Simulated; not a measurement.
A plane-wave DFT run (scalar-relativistic PAW potentials unless the input names others): input and command.

```yaml
crystal:
  lattice:
    - [19.7, 0.0, 0.0]
    - [0.0, 20.0, 0.0]
    - [0.0, 0.0, 3.0734021213]
  atoms:
    - { symbol: Ir, position: [0.2605749186, 0.4992979561, 0.0] }
    - { symbol: Ir, position: [0.4995621492, 0.2852695723, 0.0] }
    - { symbol: Ir, position: [0.5, 0.5, 0.0] }
    - { symbol: Ir, position: [0.5004378508, 0.7147304277, 0.0] }
    - { symbol: Ir, position: [0.7394250814, 0.5007020439, 0.0] }
    - { symbol: Ir, position: [0.380522649, 0.3931611025, 0.5] }
    - { symbol: Ir, position: [0.3807624599, 0.6070304623, 0.5] }
    - { symbol: Ir, position: [0.6192375401, 0.3929695377, 0.5] }
    - { symbol: Ir, position: [0.619477351, 0.6068388975, 0.5] }
    - { symbol: O, position: [0.340826476, 0.3484420808, 0.0] }
    - { symbol: O, position: [0.326094038, 0.5746821173, 0.0] }
    - { symbol: O, position: [0.5841406311, 0.338952844, 0.0] }
    - { symbol: O, position: [0.5778767268, 0.5598790723, 0.0] }
    - { symbol: O, position: [0.3077525656, 0.4572845621, 0.5] }
    - { symbol: O, position: [0.5260034731, 0.2337048354, 0.5] }
    - { symbol: O, position: [0.5355114354, 0.447118724, 0.5] }
    - { symbol: O, position: [0.5456322483, 0.6706519187, 0.5] }
    - { symbol: O, position: [0.7922211048, 0.47655746, 0.5] }
    - { symbol: O, position: [0.4221232732, 0.4401209277, 0.0] }
    - { symbol: O, position: [0.4158593689, 0.661047156, 0.0] }
    - { symbol: O, position: [0.673905962, 0.4253178827, 0.0] }
    - { symbol: O, position: [0.659173524, 0.6515579192, 0.0] }
    - { symbol: O, position: [0.2077788952, 0.52344254, 0.5] }
    - { symbol: O, position: [0.4543677517, 0.3293480813, 0.5] }
    - { symbol: O, position: [0.4644885646, 0.552881276, 0.5] }
    - { symbol: O, position: [0.4739965269, 0.7662951646, 0.5] }
    - { symbol: O, position: [0.6922474344, 0.5427154379, 0.5] }
basis:
  ecutwfc: 420
kpoints:
  mp_grid: { grid: [1, 1, 17] }
hamiltonian:
  xc: pbesol
scf:
  occupations: { method: gaussian, width: 0.05 }
  convergence: { dr2_threshold: 1.0e-08 }
output:
  forces: true
  eigenvalues: true
  stress: true
```

```bash
dft run input.yaml --threads 4 --pin off --max-ram 11264MiB --backend cpu --events-out ev --progress --plain --runs-dir out
```

Abridged log:
```
Warning: output.stress: scf.convergence.dr2_threshold = 1e-8 eV is looser than the 2.7e-9 eV advised for a printed stress (1e-10 eV for each atom of the cell: 27). ...
Pseudopotentials: kind: paw
Pseudopotential: Ir, paw, valence charge 17, recommended cutoff 420 eV (normal)
Pseudopotential: O, paw, valence charge 6, recommended cutoff 420 eV (normal)
Functional definition: PBEsol
Crystal: 27 atoms, lattice volume = 1210.920 Å³
Basis set: ecut = 420 eV, 23597 PW (Γ), exchange–correlation on 270×270×48 points (8 copies of the dense FFT grid, shifted against one another)
Bands: 158, of which v1, the nominal top of the filled ones, is band 131 counted from 1 (130 counted from 0)
Symmetry: 4 space group operations
Space group: P2/m (ITA 10), of the structure as read, at distance tolerance 1.1e-4 Å
k-points: 9 of 17
Initial density: superposition of atomic densities (neutral atoms: chi_scale 0, normalization atom), corrected by the library's trained network
Initial wavefunctions: pseudopotential atomic-orbital guess
Functional: x = pbesol(κ = 0.804, μ = 0.12345679), c = pbesol(β = 0.046)
SCF iter   1: F=—  HF=-116253.029429 eV  |F-HF|=—  |Δ(HF+E_count)|=         —  Δρ=1.45e-2  dr2=3.52e0  ethr=1.77e-3  ⟨swp⟩=6.3  Hψ=5613  notcnv=0  defer=83
SCF iter   2: F=—  HF=-116252.737694 eV  |F-HF|=—  |Δ(HF+E_count)|=   2.92e-1  Δρ=8.87e-3  dr2=1.29e0  ethr=1.35e-3  ⟨swp⟩=2.0  Hψ=2260  notcnv=0  defer=153
SCF iter   3: F=—  HF=-116252.657101 eV  |F-HF|=—  |Δ(HF+E_count)|=   8.06e-2  Δρ=2.68e-3  dr2=1.44e-1  ethr=4.95e-4  ⟨swp⟩=2.0  Hψ=2020  notcnv=0  defer=153
SCF iter   4: F=—  HF=-116252.658675 eV  |F-HF|=—  |Δ(HF+E_count)|=   1.57e-3  Δρ=1.41e-3  dr2=2.87e-2  ethr=5.52e-5  ⟨swp⟩=2.0  Hψ=2005  notcnv=0  defer=153
SCF iter   5: F=—  HF=-116252.660082 eV  |F-HF|=—  |Δ(HF+E_count)|=   1.41e-3  Δρ=7.70e-4  dr2=9.28e-3  ethr=1.10e-5  ⟨swp⟩=2.3  Hψ=1835  notcnv=0  defer=153
SCF iter   6: F=—  HF=-116252.661932 eV  |F-HF|=—  |Δ(HF+E_count)|=   1.85e-3  Δρ=3.85e-4  dr2=2.19e-3  ethr=3.55e-6  ⟨swp⟩=2.4  Hψ=1896  notcnv=0  defer=153
SCF iter   7: F=—  HF=-116252.662708 eV  |F-HF|=—  |Δ(HF+E_count)|=   7.77e-4  Δρ=1.35e-4  dr2=2.98e-4  ethr=8.39e-7  ⟨swp⟩=1.9  Hψ=1758  notcnv=0  defer=153
SCF iter   8: F=—  HF=-116252.662842 eV  |F-HF|=—  |Δ(HF+E_count)|=   1.33e-4  Δρ=5.35e-5  dr2=5.05e-5  ethr=1.14e-7  ⟨swp⟩=2.0  Hψ=1871  notcnv=0  defer=153
SCF iter   9: F=—  HF=-116252.662967 eV  |F-HF|=—  |Δ(HF+E_count)|=   1.26e-4  Δρ=1.86e-5  dr2=6.09e-6  ethr=1.94e-8  ⟨swp⟩=2.0  Hψ=1788  notcnv=0  defer=153
SCF iter  10: F=—  HF=-116252.663567 eV  |F-HF|=—  |Δ(HF+E_count)|=   6.00e-4  Δρ=9.17e-6  dr2=1.11e-6  ethr=2.33e-9  ⟨swp⟩=2.0  Hψ=1956  notcnv=0  defer=153
SCF iter  11: F=—  HF=-116252.663570 eV  |F-HF|=—  |Δ(HF+E_count)|=   2.78e-6  Δρ=5.21e-6  dr2=3.67e-7  ethr=4.24e-10  ⟨swp⟩=2.0  Hψ=1868  notcnv=0  defer=153
SCF iter  12: F=—  HF=-116252.663571 eV  |F-HF|=—  |Δ(HF+E_count)|=   1.17e-6  Δρ=2.92e-6  dr2=1.09e-7  ethr=1.40e-10  ⟨swp⟩=1.8  Hψ=1515  notcnv=0  defer=153
SCF iter  13: F=—  HF=-116252.663572 eV  |F-HF|=—  |Δ(HF+E_count)|=   1.05e-6  Δρ=1.32e-6  dr2=2.65e-8  ethr=4.17e-11  ⟨swp⟩=2.0  Hψ=1925  notcnv=0  defer=153
SCF iter  14: F=-116252.663573 eV  HF=-116252.663573 eV  |F-HF|=8.68e-8  |Δ(HF+E_count)|=   2.82e-7  Δρ=4.26e-7  dr2=2.84e-9  ethr=3.83e-12  ⟨swp⟩=16.8  Hψ=6516  notcnv=0
SCF 1 converged in 14 iterations: F = -116252.663573 eV  dr2 = 2.84e-9
SCF converged after 14 iterations
Free energy (F): -116252.663573 eV
Harris-Foulkes:  -116252.663573 eV  (|F-HF|=8.68e-8)
Internal energy: -116252.637718 eV  (E = F + TS)
E sigma→0 (E₀):  -116252.650645 eV
Entropy (-TS):   -0.025854 eV (-0.958 meV/atom)
Fermi energy:    -1.101438 eV
--- Forces (eV/Å), atoms counted from 1 ---
  atom   1  Ir     0.00383403     0.00236271     0.00000000
  atom   2  Ir     0.00195664     0.00287608     0.00000000
  atom   3  Ir     0.00000000     0.00000000     0.00000000
  atom   4  Ir    -0.00195664    -0.00287608     0.00000000
  atom   5  Ir    -0.00383403    -0.00236271     0.00000000
  atom   6  Ir     0.00139154    -0.00089483     0.00000000
  atom   7  Ir     0.01075873    -0.00727393     0.00000000
  atom   8  Ir    -0.01075873     0.00727393     0.00000000
  atom   9  Ir    -0.00139154     0.00089483     0.00000000
  atom  10  O      0.00222435     0.00042012     0.00000000
  atom  11  O      0.00007900     0.00848279     0.00000000
  atom  12  O      0.00668642     0.00257116     0.00000000
  atom  13  O     -0.00522244     0.00260246     0.00000000
  atom  14  O     -0.00112998    -0.00373964     0.00000000
  atom  15  O     -0.00187169     0.00116636     0.00000000
  atom  16  O     -0.00073015    -0.00433769     0.00000000
  atom  17  O      0.00159970    -0.00151064     0.00000000
  atom  18  O      0.00188952    -0.00071090     0.00000000
  atom  19  O      0.00522244    -0.00260246     0.00000000
  atom  20  O     -0.00668642    -0.00257116     0.00000000
  atom  21  O     -0.00007900    -0.00848279     0.00000000
  atom  22  O     -0.00222435    -0.00042012     0.00000000
  atom  23  O     -0.00188952     0.00071090     0.00000000
  atom  24  O     -0.00159970     0.00151064     0.00000000
  atom  25  O      0.00073015     0.00433769     0.00000000
  atom  26  O      0.00187169    -0.00116636     0.00000000
  atom  27  O      0.00112998     0.00373964     0.00000000
--- Stress (GPa, compression-positive) ---
       -0.009958      -0.001584       0.000000
       -0.001583      -0.006617       0.000000
        0.000000       0.000000      -0.007737
  P = ⅓ Tr σ = -0.0081 GPa (-0.081 kbar)
```

Apart from outputs, empty bands and the relaxation, which only the reference makes, the input differs from a reference run on usual settings in scf.convergence.dr2_threshold: not typed → 1e-08. The reference, at the same geometry, ended its own course with pressure -0.01 GPa (averaged over a cell that holds vacuum), largest force 0.013 eV/Å, no gap on the mesh. This run converged in 14 SCF iterations with an energy at zero smearing within 0.01 meV/atom of the reference's, pressure -0.01 GPa (averaged over a cell that holds vacuum), largest force 0.013 eV/Å, no gap on the mesh.

The run took 54 s on 4 threads of Arm Neoverse V2, on a shared host, peak memory 4.3 GiB.